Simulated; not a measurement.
## Bands of TiOs

```
CELL_PARAMETERS angstrom
3.08463 0.00000 0.00000
0.00000 3.08463 0.00000
0.00000 0.00000 3.08463
ATOMIC_POSITIONS crystal
Ti 0.50000 0.50000 0.50000
Os 0.00000 0.00000 0.00000
```

Atom numbers follow the list: Ti1, Os2.

Structure from Materials Project entry mp-291 (possibly hypothetical), not relaxed further.

Spin–orbit coupling is left out, though it moves levels of the heavy atoms by tenths of an eV or more.

Level of theory: DFT, PBE, all-electron LAPW, scalar-relativistic.

Sampling and basis: a Γ-centred 12×12×12 k mesh, Fermi–Dirac smearing of 0.08 eV, basis error target 0.5 meV/atom, no spin polarisation.

Points in fractions of the reciprocal vectors of this cell: Γ (0, 0, 0), X (0, 0.5, 0), M (0.5, 0.5, 0), R (0.5, 0.5, 0.5). The path joins them by straight lines in the order Γ–X–M–Γ–R–X–R–M; legs that retrace an earlier one aren't tabulated. Energies are in eV from the Fermi level.

**Question.** Is there a gap?

**Answer.** none: bands cross the Fermi level, a metal.

**Question.** List the levels between -14 and 1.5 eV at the symmetry points.

**Answer.** 
Γ: -8.46, -5.20 (×2), -1.29 (×3)
X: -5.45, -3.59, -3.35, -1.60 (×2), -0.84, -0.08, 0.67 (×2)
M: -5.49, -5.26, -3.12 (×2), 0.92 (×2), 1.15, 1.26
R: -3.63 (×3), -1.52 (×3), 1.37 (×2)

Run time: the run behind this (2 atoms in its input) needed 18 s of wall time on one thread (processor not recorded). Command: `dft run input.yaml --threads 1 --pin off --max-ram 2048MiB --backend cpu --events-out ev --progress --plain --runs-dir out`. The program was a development build.
